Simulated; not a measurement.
Runs of the program on TiSi2. It takes space group Cmcm (No. 63, orthorhombic). The conventional cell has a = 3.530 Å, b = 13.519 Å, c = 3.565 Å, α = 90.00°, β = 90.00°, γ = 90.00°. Around Ti (site symmetry m2m) lie 10 Si at 2.58 to 2.81 Å. Si (site symmetry m2m) is surrounded by 4 Si at 2.51 Å and 4 Ti at 2.66 to 2.67 Å. Si (site symmetry m2m) has 2 Si at 2.38 Å and 4 Ti at 2.58 Å as nearest neighbours. The cell comes from a database or a generator and needn't be the stable form of this composition.

| level | pressure (GPa) | largest force (eV/Å) |
| --- | --- | --- |
| PBE | 1.8 | 0.19 |
| r2SCAN | (a) | 0.02 |
| LDA | (b) | (c) |
| PBEsol | -2.2 | 0.20 |

Alike in all rows: task band structure; potentials or basis all-electron LAPW, scalar-relativistic; no spin polarisation; cell as given; k mesh 8 × 8 × 8; cutoff (eV) 212; smearing fermi-dirac 0.05 eV; basis error allowed 0.002 eV/atom.

Q: Estimate the missing entries.

A: (a) -0.2; (b) -5.4; (c) 0.11.

Time and hardware: 4 timed runs behind this (inputs of 6 atoms) needed 28 to 33 s of wall time each, on 4 threads of Arm Neoverse V1. Of these: PBE band structure, 28 s; LDA band structure, 33 s. This isn't a like-for-like benchmark. The hosts were shared, and the program was a development build.
